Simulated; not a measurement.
**Hf3N4: convergence and cost**

An exercise on one series of results from a longer session: the logs are not shown, and one member is left open.

Computed with an electronic-structure code (DFT PBE, scalar-relativistic, plane waves, PAW, unless a step's input says otherwise).

1 further run of the same task is left out (set aside as unsound or not needed). Runs told in other sessions of the task aren't counted.

## Starting point

Symmetry: R-3m, No. 166, trigonal system. Conventional cell: a = 3.409 Å, b = 3.409 Å, c = 25.235 Å, α = 90.00°, β = 90.00°, γ = 120.00°. Hf (site symmetry 3m) has 7 N at 2.04 to 2.59 Å in its first shell of neighbours. Around Hf (site symmetry -3m) lie 6 N at 2.27 Å. N (site symmetry 3m) is surrounded by 6 Hf at 2.27 to 2.59 Å. N (site symmetry 3m) is surrounded by 4 Hf at 2.04 to 2.26 Å.

Coordinates:

```cif
data_structure
_symmetry_space_group_name_H-M 'R-3m:H'
_symmetry_Int_Tables_number 166
_cell_length_a 3.4092
_cell_length_b 3.4092
_cell_length_c 25.2348
_cell_angle_alpha 90.000
_cell_angle_beta 90.000
_cell_angle_gamma 120.000
_cell_volume 254.00
loop_
_atom_site_label
_atom_site_type_symbol
_atom_site_symmetry_multiplicity
_atom_site_Wyckoff_symbol
_atom_site_fract_x
_atom_site_fract_y
_atom_site_fract_z
_atom_site_occupancy
Hf1 Hf 6 c 0.33333 0.66667 0.88866 1
Hf2 Hf 3 a 0.00000 0.00000 0.00000 1
N1 N 6 c 0.66667 0.33333 0.95522 1
N2 N 6 c 0.00000 0.00000 0.86774 1
```

The structure comes from the Materials Project (structure only); it is used as listed.

## The base run, which the others are set against

Input file input.yaml:

```yaml
crystal:
  lattice:
    - [1.7045948734, 0.984148309, 8.4115924527]
    - [-1.7045948734, 0.984148309, 8.4115924527]
    - [0.0, -1.9682966181, 8.4115924527]
  atoms:
    - { symbol: Hf, position: [0.221991, 0.221991, 0.221991] }
    - { symbol: Hf, position: [0.778009, 0.778009, 0.778009] }
    - { symbol: Hf, position: [0.0, 0.0, 0.0] }
    - { symbol: "N", position: [0.621885, 0.621885, 0.621885] }
    - { symbol: "N", position: [0.867737, 0.867737, 0.867737] }
    - { symbol: "N", position: [0.132263, 0.132263, 0.132263] }
    - { symbol: "N", position: [0.378115, 0.378115, 0.378115] }
basis:
  ecutwfc: 420
kpoints:
  mp_grid: { grid: [12, 12, 12] }
hamiltonian:
  xc: pbe
scf:
  occupations: { method: gaussian, width: 0.02 }
output:
  forces: true
  stress: true
  eigenvalues: true
  populations: true
  write_density: true
  write_potential: true
  elf: true
  volumetric_format: npy
```

It was run beforehand and gave: -6958.6700 eV/atom at zero smearing, pressure 1.59 GPa, largest force 0.069 eV/Å, gap on the mesh 1.10 eV, in 8 SCF cycles and 73 s.

The first run:

Input file input.yaml:

```yaml
crystal:
  lattice:
    - [1.7045948734, 0.984148309, 8.4115924527]
    - [-1.7045948734, 0.984148309, 8.4115924527]
    - [0.0, -1.9682966181, 8.4115924527]
  atoms:
    - { symbol: Hf, position: [0.221991, 0.221991, 0.221991] }
    - { symbol: Hf, position: [0.778009, 0.778009, 0.778009] }
    - { symbol: Hf, position: [0.0, 0.0, 0.0] }
    - { symbol: "N", position: [0.621885, 0.621885, 0.621885] }
    - { symbol: "N", position: [0.867737, 0.867737, 0.867737] }
    - { symbol: "N", position: [0.132263, 0.132263, 0.132263] }
    - { symbol: "N", position: [0.378115, 0.378115, 0.378115] }
basis:
  ecutwfc: 150
kpoints:
  mp_grid: { grid: [12, 12, 12] }
hamiltonian:
  xc: pbe
scf:
  occupations: { method: gaussian, width: 0.02 }
output:
  forces: true
  stress: true
  eigenvalues: true
```

On the command line:

```sh
$ dft run input.yaml --threads 2 --pin off --max-ram 5120MiB --backend cpu --events-out ev --progress --plain --runs-dir out
```

Steps of the session up to this table: Plane-wave cutoff set to 150 eV; Plane-wave cutoff: 200 eV; Plane-wave cutoff: 250 eV; Plane-wave cutoff: 300 eV; Plane-wave cutoff set to 350 eV; Plane-wave cutoff set to 380 eV; Plane-wave cutoff set to 460 eV; Plane-wave cutoff: 520 eV; Plane-wave cutoff set to 600 eV; Plane-wave cutoff set to 700 eV; Plane-wave cutoff: 850 eV.

One table of the session follows, with a row left open; its other results are not shown here.

It belongs to the step «What the plane-wave cutoff changes». 

| cutoff (eV) | ΔE (meV/atom) | pressure (GPa) | largest change of a force component (eV/Å) | gap on the mesh (eV) |
| --- | --- | --- | --- | --- |
| 150 | 19650 | 10.12 | 2.444 | 0.173 |
| 200 | 4274 | 1.62 | 0.137 | 0.900 |
| 250 | 991 | 1.84 | 0.107 | 1.044 |
| 300 | 198 | 1.69 | 0.113 | 1.068 |
| 350 | 40.5 | 1.63 | 0.005 | 1.101 |
| 380 | 15.4 | 1.61 | 0.015 | 1.104 |
| 420 | 3.97 | 1.59 | 0.004 | 1.105 |
| 460 | 1.22 | 1.58 | 0.001 | 1.105 |
| 520 | 0.66 | 1.58 | 0.001 | 1.105 |
| 600 | ? | ? | ? | ? |
| 700 | 0.18 | 1.57 | 0.000 | 1.105 |
| 850 | 0.00 | 1.57 | 0.000 | 1.105 |

Estimate the missing values for cutoff (eV) = 600.

Worked estimate for «ΔE (meV/atom)». A straight line through the neighbours (520, 0.66) and (700, 0.18) gives 0.66 + (0.18 − 0.66) × (600 − 520) / (700 − 520) = 0.45; a parabola fitted to 4 rows on both sides gives 0.41.

As computed: ΔE (meV/atom): 0.40; pressure (GPa): 1.58; largest change of a force component (eV/Å): 0.001; gap on the mesh (eV): 1.105. In «ΔE (meV/atom)» the line misses by +0.05 and the parabola by +0.01.

Limits of these values: The settings are coarse, so take the values as rough. Warnings in the runs' records: cutoff below recommended.

Timing: 12 of the runs behind this (PBE single point; inputs of 7 atoms) needed 17 s to 2.3 min of wall time each (median 42 s), on 2 threads of Intel Xeon at 2.5 GHz (Skylake/Cascade Lake). The hosts were shared with other jobs. The program was a development build.
